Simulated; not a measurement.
HgTe: what changed settings do

The reference input for the program (plane-wave DFT with PAW):

```yaml
crystal:
  lattice:
    - [0.0, 3.077117, 3.077117]
    - [3.077117, 0.0, 3.077117]
    - [3.077117, 3.077117, 0.0]
  atoms:
    - { symbol: Hg, position: [0.0, 0.0, 0.0] }
    - { symbol: Te, position: [0.5, 0.5, 0.5] }
basis:
  ecutwfc: 420
kpoints:
  mp_grid: { grid: [4, 4, 4] }
hamiltonian:
  xc: pbe
scf:
  occupations: { method: gaussian, width: 0.1 }
output:
  forces: true
  stress: true
  eigenvalues: true
```

Command:

```bash
dft run input.yaml --threads 1 --pin off --max-ram 1331MiB --backend cpu --events-out ev --progress --plain --runs-dir out
```

The run converges in 6 SCF iterations on 8 irreducible k-points: pressure 0.95 GPa, no gap.

The inputs are trials, many of them unsound on purpose. Their numbers show the effect of the settings and aren't properties of the material. Each trial's input is given as a difference from the reference's; energies are extrapolated to zero smearing where there is one, and pressure is positive in compression.

Problem. Trial 1:

```diff
 basis:
-  ecutwfc: 420
+  ecutwfc: 320
 scf:
-  occupations: { method: gaussian, width: 0.1 }
+  occupations: { method: gaussian, width: "0.01 Ry" }
+  max_iter: 20
```

How does this run end?

Solution. The run converges in 6 SCF iterations on 8 irreducible k-points: energy 27.1 meV per atom above the reference, pressure 0.90 GPa, no gap. It warns that the cutoff lies under the recommended one, 420 eV for these potentials.

Problem. Trial 2:

```diff
 basis:
-  ecutwfc: 420
+  ecutwfc: 450
+  xc_grid: 1
 scf:
-  occupations: { method: gaussian, width: 0.1 }
+  occupations: { method: methfessel_paxton, width: 0.048 }
+magnetization:
+  spin_polarized: true
```

What does the program give?

Solution. The run converges in 11 SCF iterations on 8 irreducible k-points: energy 0.09 meV per atom below the reference, pressure 1.02 GPa, no gap, cell moment 0.00 μB. It warns that no starting moments were given; that the state wasn't tested for a lower one.

Problem. Trial 3:

```diff
 crystal:
   atoms:
-    - { symbol: Hg, position: [0.0, 0.0, 0.0] }
-    - { symbol: Te, position: [0.5, 0.5, 0.5] }
+    - { symbol: Hg, position: [-0.0042579142, 0.011071938, -0.0158748998] }
+    - { symbol: Te, position: [0.5145364233, 0.5049003992, 0.4770088183] }
 scf:
-  occupations: { method: gaussian, width: 0.1 }
+  occupations: { method: cold, width: 0.057 }
+  n_extra_bands: 0
+  max_iter: 51
```

What does the program give?

Solution. The program refuses the input:

```text
Error: inconsistent input (scf.n_extra_bands, scf.occupations.method): n_bands = 18 leaves no empty band above the 18 bands per channel that the deck's 36 electrons occupy, and the occupations search for the Fermi level (a smearing at a finite width, or tetrahedra): a level found among occupied bands alone can fill a metal as an insulator …
```

Next try, with these keys changed back:

```diff
 scf:
-  n_extra_bands: 0
```

The run converges in 7 SCF iterations on 36 irreducible k-points: energy 1.25 meV per atom above the reference, pressure 1.08 GPa, largest force 0.046 eV/Å, no gap.

Problem. Trial 4:

```diff
 hamiltonian:
-  xc: pbe
+  xc: lda
+  hubbard: { sites: [{ species: Hg, l: d, u_eff: 7.8 }] }
 scf:
-  occupations: { method: gaussian, width: 0.1 }
+  occupations: { method: methfessel_paxton, width: "0.02 Ry" }
+  convergence: { dr2_threshold: "1e-13 eV" }
```

What does the program give?

Solution. The run converges in 11 SCF iterations on 8 irreducible k-points: pressure -2.95 GPa, no gap. It warns that the count of filled bands differs between k-points. Under a U the state reached may not be the lowest.

Problem. Trial 5 (strained):

```diff
 crystal:
   lattice:
-    - [0.0, 3.077117, 3.077117]
-    - [3.077117, 0.0, 3.077117]
-    - [3.077117, 3.077117, 0.0]
+    - [0.3712176727, 3.063414563, 2.8793972352]
+    - [3.389436277, 0.2077321641, 3.0428827437]
+    - [3.1540007595, 2.9914645541, 0.4431676816]
-basis:
-  ecutwfc: 420
+basis: {}
 kpoints:
-  mp_grid: { grid: [4, 4, 4] }
+  mp_grid: { kspacing: 0.88 }
 hamiltonian:
-  xc: pbe
+  xc: pw92
+  dispersion: d3bjatm
 scf:
-  occupations: { method: gaussian, width: 0.1 }
+  occupations: { method: methfessel_paxton, width: 0.062 }
+  convergence: { dr2_threshold: "1e-5 eV" }
```

What happens?

Solution. The run converges in 5 SCF iterations on 14 irreducible k-points: pressure 5.28 GPa, no gap. It warns that the dispersion damping is borrowed from another functional; that the SCF threshold is loose for the forces; that the SCF threshold is loose for the stress.

Problem. Trial 6:

```diff
 kpoints:
-  mp_grid: { grid: [4, 4, 4] }
+  mp_grid: { grid: [4, 2, 3] }
 hamiltonian:
-  xc: pbe
+  xc: blyp
 scf:
+  mixing: { beta: 0.62, ndim: 4, preconditioner: kerker_dos }
+  initial_density: { chi_scale: 0, normalization: atom }
+  eigensolver: { mixed_precision: false }
+  max_iter: 61
```

How does this run end?

Solution. The run converges in 8 SCF iterations on 14 irreducible k-points: pressure 5.46 GPa, no gap. It warns that the mesh lowers the symmetry.

Wall time of the runs with 2 atoms in the input, where recorded: PBE single point (4 runs), 2.6 to 8.1 s each; LDA+D3(BJ)+ATM single point, 3.5 s; BLYP single point, 4 s; LDA+U single point, 6 s. They ran on one thread (processor not recorded). Each time covers all that its run computed. The program was a development build.
